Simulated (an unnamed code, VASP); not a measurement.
## One calculation of Mg3Si, two programs

INCAR

```
  PREC = Accurate
  ENCUT = 520
  EDIFF = 1E-7
  ISMEAR = -1
  SIGMA = 0.05
  LREAL = False
  LASPH = True
  NELM = 60
  ALGO = Normal
  ISIF = 2
  LWAVE = False
  LCHARG = False
  GGA = PS
  NBANDS = 13
```

File KPOINTS:

```
regular mesh
0
Gamma
  9 6 5
```

POSCAR

```
Mg3Si
1.0
    3.1684037588      0.0000000000      0.0000000000
    0.0000000000      5.0001361845      0.0000000000
    0.0000000000      0.0000000000      5.2647176970
Si Mg
1 3
Direct
    0.5000000000      0.0000000000      0.1643670000
    0.5000000000      0.5000000000      0.8413820000
    0.0000000000      0.5000000000      0.3264760000
    0.0000000000      0.0000000000      0.6677750000
```

Contents of input.yaml:

```yaml
crystal:
  lattice:
    - [3.1684037588, 0.0, 0.0]
    - [0.0, 5.0001361845, 0.0]
    - [0.0, 0.0, 5.264717697]
  atoms:
    - { symbol: Si, position: [0.5, 0.0, 0.164367] }
    - { symbol: Mg, position: [0.5, 0.5, 0.841382] }
    - { symbol: Mg, position: [0.0, 0.5, 0.326476] }
    - { symbol: Mg, position: [0.0, 0.0, 0.667775] }
hamiltonian:
  xc: pbesol
  pseudopotentials: { kind: paw }
kpoints:
  mp_grid: { grid: [9, 6, 5] }
scf:
  occupations: { method: fermi_dirac, width: 0.05 }
output:
  forces: true
  stress: true
  eigenvalues: true
```

Change from the starting cell: volume scaled by 1.04.

Alike in both runs: task single point; functional PBEsol; k mesh 9 × 6 × 5; occupations fermi-dirac, width 0.05 eV; no spin polarisation.

```csv
,VASP,unnamed code
version,VASP 6.6.1,unnamed code
potentials or method,"VASP PAW PBE potentials, release 64 (Si, Mg)",unnamed-code PAW
plane-wave cutoff (eV),520,420
valence electrons in the cell,10,34
```

```csv
,VASP,unnamed code,unnamed code less VASP
gap on the k mesh at the Fermi level (eV),none,none,-
pressure (GPa),-2.8,-2.7,+0.05
largest component of the traceless stress (GPa),0.46,0.45,-0.005
rms of the force components (eV/Å),0.015,0.015,+0.0001
```

Atom by atom the forces differ by 0.000 eV/Å (rms over components). A gap of «none» marks a metal or a gap that the smearing closes. The functional is the same, so the differences come from potentials, cutoffs and numerics. The two sets of potentials don't hold the same shells in valence.

Caveats: the PAW data sets were made with another functional, which shifts forces and pressure a little (VASP); the PAW data sets come from PBE, with cores solved anew for the run's functional, which leaves a small shift of forces and pressure (unnamed code).

How long it took:

|  | VASP | unnamed code |
| --- | --- | --- |
| wall time | not given | 4.7 s |
| run on | 1 core | 1 thread |
| processor | Intel Xeon Platinum 8488C (Sapphire Rapids) | Intel Xeon at 2.3 GHz |
| launch command | `mpirun -np 1 vasp_std > vasp.out` | `dft run input.yaml --threads 1 --pin off --max-ram 3584MiB --backend cpu --events-out ev --progress --plain --runs-dir out` |

Each run was timed once on a shared host, so it is rough. A run may also have computed things that aren't shown. The unnamed code was a development build. These times show the scale of the cost.
